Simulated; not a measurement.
# BN: pressure and energy above lowest point against volume scale

Free energy against uniform scaling of the volume at fixed shape and fractions; periodic cell, basis, potentials, k mesh and filling as listed. The results are calculated, by an electronic-structure code.

The cell before it is scaled or strained (space group P1, No. 1):
```
CELL_PARAMETERS angstrom
2.50800 0.00000 0.00000
-1.24670 2.17620 0.00000
-0.63070 -1.08810 3.02250
ATOMIC_POSITIONS crystal
B 0.97964 0.98350 0.00181
N 0.66851 0.33238 0.98500
```

Settings of every row: functional PBEsol; dispersion none; potentials PAW; wave cutoff 500 eV; density cutoff 2000 eV; k mesh 10x10x6; k shift 0x0x0; occupations fixed; smearing width 0 eV; spin none.

Limits: a layered crystal: even scaling strains the bonds within the layers, so this curve is stiffer than the crystal under pressure; the cell comes from a prototype or a list of computed structures and needn't be the stable phase.

| row | volume scale | V (Å³/atom) | pressure (GPa) | energy above lowest point (meV/atom) |
| --- | --- | --- | --- | --- |
| 1 | 0.9 | 7.423 | 35.86 | 89.7 |
| 2 | 0.925 | 7.63 | ? | ? |
| 3 | 0.95 | 7.836 | 16.78 | 22.9 |
| 4 | 0.975 | 8.042 | 8.76 | 6.6 |
| 5 | 1 | 8.248 | 1.62 | 0 |
| 6 | 1.025 | 8.454 | -4.76 | 2.1 |
| 7 | 1.05 | 8.661 | -10.45 | 12 |
| 8 | 1.075 | 8.867 | -15.53 | 28.7 |
| 9 | 1.1 | 9.073 | -20.07 | 51.7 |

Question: what pressure and energy above lowest point should row 2 give?

Worked fit of pressure. Take u = (V_r/V)^(2/3) − 1 with V_r = 8.351 Å³ an atom, which is twice the finite (Eulerian) strain; such expansions in the strain, on which the Birch-Murnaghan equation of state is built, carry the rest volume and the bulk modulus. The shown rows have u = 0.0817, 0.04335, 0.02545, 0.00831, -0.00814, -0.02401, -0.03918, -0.05378. Least squares give pressure = −1.663 + 388.29 × u + 866.9 × u² GPa; a straight line predicts inner rows, each left out in turn, worse (root mean square 1.3 against 0.026 GPa). The rows lie off it by 0.01, -0.02, -0.02, 0.00, 0.01, 0.04, 0.02, -0.03. The pressure vanishes at u = 0.0042, or V = 8.298 Å³ an atom, and there the bulk modulus at fixed shape and fractions is B = −V dP/dV = (2/3)(1 + u) dP/du = 265 GPa. Letting shape and atoms relax would as a rule lower it, by much in layered, chain or molecular crystals. The withheld row has u = 0.06204, so the fit gives −1.663 + 388.29 × (0.06204) + 866.9 × (0.06204)² = 25.76 GPa.

The calculation gave 25.77 GPa. The fit lies 0.01 GPa (0.018 % of the column's range) below it, one unit of the last digit.

Worked fit of energy above lowest point. Take u = (V_r/V)^(2/3) − 1 with V_r = 8.351 Å³ an atom, which is twice the finite (Eulerian) strain; such expansions in the strain, on which the Birch-Murnaghan equation of state is built, carry the rest volume and the bulk modulus. The shown rows have u = 0.0817, 0.04335, 0.02545, 0.00831, -0.00814, -0.02401, -0.03918, -0.05378. Least squares give energy above lowest point = 0.03 − 128.6 × u + 15286 × u² − 3394 × u³ meV/atom; a parabola predicts inner rows, each left out in turn, worse (root mean square 0.26 against 0.029 meV/atom). All shown rows lie on it to the printed digit. Its lowest point lies at u = 0.0042, or V = 8.299 Å³ an atom, and the curvature there gives the bulk modulus at fixed shape and fractions, B = (4/9)(1 + u)² E″(u)/V = 264 GPa. Letting shape and atoms relax would as a rule lower it, by much in layered, chain or molecular crystals. The withheld row has u = 0.06204, so the fit gives 0.03 − 128.6 × (0.06204) + 15286 × (0.06204)² − 3394 × (0.06204)³ = 50.1 meV/atom.

The calculation gave 50.2 meV/atom. The fit lies 0.1 meV/atom (0.11 % of the column's range) below it, one unit of the last digit.

Time and hardware: 9 timed runs behind this (inputs of 2 atoms) needed 3.5 to 4.2 s of wall time each (median 3.7 s), on one thread of Arm Neoverse V2. The hosts were shared, and the program was a development build.
